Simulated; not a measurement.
**MnRh: levels along high-symmetry lines**

```
Mn Rh
1.0
     2.77893    0.00000    0.00000
     0.00000    2.77893    0.00000
     0.00000    0.00000    3.56000
Mn Rh
1 1
Direct
  0.00000 0.00000 0.00000
  0.50000 0.50000 0.50000
```

Atoms are numbered in the order listed.

Conventional cell: a = 2.779 Å, b = 2.779 Å, c = 3.560 Å, α = 90.00°, β = 90.00°, γ = 90.00°. Mn (atom 1) is surrounded by 8 Rh at 2.65 Å and 4 Mn at 2.78 Å. Rh (atom 2) is surrounded by 8 Mn at 2.65 Å and 4 Rh at 2.78 Å.

The geometry is COD entry 1538826, unchecked; take it as a test cell.

Level of theory: DFT, PBE, all-electron LAPW, Dirac equation with spin-orbit coupling.

The runs use a Γ-centred 12×12×9 k mesh, Fermi–Dirac smearing of 0.05 eV, basis error target 0.5 meV/atom, spin-polarised from start moments Mn1 4 μB, magnetisation along z, ending with a spin moment of 3.42 μB in the cell.

Points in fractions of the reciprocal vectors of this cell: Γ (0, 0, 0), X (0, 0.5, 0), M (0.5, 0.5, 0), Z (0, 0, 0.5), R (0, 0.5, 0.5), A (0.5, 0.5, 0.5). The path joins them by straight lines in the order Γ–X–M–Γ–Z–R–A–Z–X; legs that retrace an earlier one aren't tabulated. Energies are in eV from the Fermi level.

(1) Metal or insulator at this level of theory?

(2) Tabulate bands 38 to 45, counted from the lowest band of the run, along the path.

## Answers

(1) No gap opens: metallic or semimetallic.

(2) 
```tsv
k (1/Å)	point	band 38	band 39	band 40	band 41	band 42	band 43	band 44	band 45
0.00	Γ	-1.56	-0.90	-0.50	0.21	0.36	0.41	0.56	1.69
0.23		-1.61	-0.93	-0.62	-0.09	0.00	0.40	0.43	1.66
0.45		-1.54	-1.10	-0.92	-0.90	-0.49	0.18	0.48	0.83
0.68		-1.90	-1.31	-1.29	-1.05	-0.54	-0.16	0.17	0.34
0.90		-1.71	-1.59	-1.53	-1.01	-0.58	-0.24	0.07	0.17
1.13	X	-1.75	-1.72	-1.39	-0.89	-0.88	-0.37	-0.05	0.74
1.36		-1.63	-1.48	-1.41	-1.12	-0.61	0.40	0.43	0.87
1.58		-1.08	-0.99	-0.80	-0.55	-0.13	1.18	1.21	1.28
1.81		-0.73	-0.49	0.01	0.22	0.28	1.43	1.59	2.02
2.03		-0.03	-0.01	0.43	0.54	1.41	1.60	1.81	2.22
2.26	M	0.56	0.60	0.77	0.97	1.70	1.75	1.92	2.17
2.58		-0.21	-0.12	0.15	0.41	0.58	0.74	1.62	2.04
2.90		-1.22	-1.14	-0.93	-0.80	-0.52	0.55	1.19	1.21
3.22		-1.82	-1.60	-1.43	-1.05	-0.78	0.51	0.62	0.86
3.54		-1.68	-0.93	-0.79	-0.61	-0.19	0.48	0.50	1.29
3.86	Γ	-1.56	-0.90	-0.50	0.21	0.36	0.41	0.56	1.69
4.04		-1.53	-0.96	-0.48	0.17	0.28	0.28	0.42	1.61
4.21		-1.46	-1.11	-0.43	-0.09	0.07	0.07	0.07	1.31
4.39		-1.34	-1.32	-0.58	-0.49	-0.30	-0.19	-0.07	0.53
4.57		-1.40	-1.23	-1.12	-0.97	-0.62	-0.46	-0.44	-0.25
4.74	Z	-1.57	-1.36	-1.34	-1.18	-1.06	-0.86	-0.55	-0.26
4.97		-1.68	-1.44	-1.07	-0.82	-0.76	-0.71	-0.55	-0.22
5.19		-1.69	-1.57	-1.23	-1.18	-0.31	-0.22	-0.12	-0.01
5.42		-1.76	-1.74	-1.32	-1.08	0.06	0.13	0.18	0.40
5.65		-1.45	-0.85	-0.54	-0.21	0.20	0.22	0.31	0.65
5.87	R	-0.70	-0.14	0.15	0.25	0.30	0.39	0.45	0.62
6.10		-1.13	-0.97	-0.71	-0.09	0.20	0.31	0.86	1.21
6.32		-1.77	-1.22	-0.74	-0.67	-0.11	0.17	1.15	1.23
6.55		-1.23	-1.12	-0.93	-0.75	-0.47	0.22	1.05	1.72
6.78		-1.27	-0.85	-0.75	-0.71	-0.61	0.53	0.96	1.99
7.00	A	-0.85	-0.78	-0.76	-0.69	-0.55	0.78	0.95	2.02
7.32		-1.27	-1.13	-0.90	-0.81	-0.64	0.26	0.95	1.96
7.64		-1.82	-1.32	-1.11	-1.04	-0.95	-0.65	0.99	1.68
7.96		-1.78	-1.43	-1.27	-1.26	-1.10	-1.07	0.96	1.06
8.28		-1.51	-1.43	-1.40	-1.09	-0.91	-0.76	-0.09	0.05
8.60	Z	-1.57	-1.36	-1.34	-1.18	-1.06	-0.86	-0.55	-0.26
8.89		-1.52	-1.48	-1.22	-0.86	-0.55	-0.54	-0.15	-0.06
9.18		-1.67	-1.62	-1.14	-0.96	-0.83	-0.09	0.30	0.34
9.46		-1.77	-1.67	-1.22	-1.03	-0.71	-0.01	0.21	0.45
9.75		-1.82	-1.68	-1.27	-1.10	-0.39	-0.21	0.13	0.14
10.04	X	-1.75	-1.72	-1.39	-0.89	-0.88	-0.37	-0.05	0.74
```

Cost: the run behind this (2 atoms in its input) needed 4.4 min of wall time on one thread (processor not recorded). The program was a development build.
